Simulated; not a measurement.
**Field gradients of SrLa2S4 from run to run**

Cell of run 1: a Materials Project structure (computed, not necessarily an observed phase), taken as it stands.

Space group I-42d (No. 122); a = 8.8231, c = 8.7856 Å.

```
site  Wyckoff  site symmetry       x       y       z
  Sr       4b           -4..  0.0000  0.0000  0.5000
  La       8d            .2.  0.7500  0.1294  0.8750
   S      16e              1  0.1747  0.9256  0.1923
```

One atom of each set is listed; the run and its k-mesh use a cell of 14 atoms with edges of 7.63, 7.63, 7.63 Å.

All runs are DFT with the program (plane waves and PAW, scalar-relativistic unless spin–orbit coupling is named, Γ-centred meshes, Fermi–Dirac smearing where given) in this cell.

Run 1: PBE, gradients read without the response of the cores, atoms as given; 420 eV, 5×5×5 k-points, smearing 0.02 eV.
Run 2: r2SCAN, gradients read without the response of the cores, atoms as given; 500 eV, 5×5×5 k-points, smearing 0.02 eV.
Run 3: PBE with spin–orbit coupling, gradients read without the response of the cores, atoms as given; 420 eV, 5×5×5 k-points, smearing 0.02 eV.

```json
{"run": "1", "Sr V_zz (η)": "2.49 (0.00)", "La V_zz (η)": "7.37 (0.57)", "S V_zz (η)": "-1.64 (0.73)"}
{"run": "2", "Sr V_zz (η)": "?", "La V_zz (η)": "?", "S V_zz (η)": "?"}
{"run": "3", "Sr V_zz (η)": "2.50 (0.00)", "La V_zz (η)": "7.43 (0.57)", "S V_zz (η)": "-1.64 (0.73)"}
```

V_zz in 10²¹ V/m².

**Question.** Estimate the row of run 2.

**Answer.** Sr: 2.68 (0.00); La: 7.53 (0.55); S: -1.55 (0.80). It lies nearest to run 3, from whose tensors on these sites it differs by 0.18 at most (largest principal value of the difference, on Sr). Taken one at a time, the functional (r2SCAN with its higher cutoff) moves the tensors on these sites by up to 0.19 (largest principal value of the change, on Sr), spin–orbit coupling by 0.06 (La).

Cost: 3 timed runs behind this (inputs of 14 atoms) took 49 s to 5.9 min of wall time each, on one thread of Intel Xeon Platinum 8375C (Ice Lake). Launch command: `dft run input.yaml --threads 1 --pin off --max-ram 3072MiB --backend cpu --events-out ev --progress --plain --runs-dir out`. The hosts were shared, and the program was a development build.
